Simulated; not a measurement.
Input and command of a calculation (plane waves; scalar-relativistic PAW potentials unless the input names others):

```yaml
crystal:
  lattice:
    - [3.2774720085, -0.0003406078, 0.0001309228]
    - [-1.6390309792, 2.8405858949, -0.0008841866]
    - [0.0005105714, -0.0036867912, 12.7973283814]
  atoms:
    - { symbol: W, position: [0.666791101, 0.332117821, 0.2500287787] }
    - { symbol: W, position: [0.3332132059, 0.6678849188, 0.7499716443] }
    - { symbol: Se, position: [0.33365744, 0.6658755535, 0.3816581086] }
    - { symbol: Se, position: [0.6665863572, 0.3347751581, 0.8816026547] }
    - { symbol: Se, position: [0.3334073434, 0.6652171142, 0.1183983411] }
    - { symbol: Se, position: [0.6663445525, 0.3341294343, 0.6183404726] }
basis:
  ecutwfc: 420
kpoints:
  mp_grid: { grid: [12, 12, 2] }
hamiltonian:
  xc: pbe
  dispersion: d3bj
scf:
  occupations: { method: gaussian, width: 0.05 }
  max_iter: 80
output:
  forces: true
  eigenvalues: true
  stress: true
ENCUT: 0.3
```

```bash
dft run input.yaml --threads 1 --pin off --max-ram 2560MiB --backend cpu --events-out ev --progress --plain --runs-dir out
```

Q: Will this input run?

A: The program refuses it, because of a keyword of another program (ENCUT: not typed → 0.3). Without that key it is accepted.

Abridged log:
```
Error: YAML parse error: error: line 27 column 1: unknown field `ENCUT`, expected one of crystal, accuracy, basis, kpoints, hamiltonian, magnetization, projection, total_charge, correlation, batch, efield, external_charges, scf, relax, neb, saddle, md, ramp, phonons, dielectric, real_time, elastic, magnetic_configurations, gw, evaluate, workflow, output, checkpoint, execution
  --> <input>:27:1
   |
25 |   eigenvalues: true
26 |   stress: true
27 | ENCUT: 0.3
   | ^ unknown field `ENCUT`, expected one of crystal, accuracy, basis, kpoints, hamiltonian, magnetization, projection, total_charge, correlation, batch, efield, external_charges, scf, relax, neb, saddle, md, ramp, phonons, dielectric, real_time, elastic, magnetic_configurations, gw, evaluate, workflow, output, checkpoint, execution
```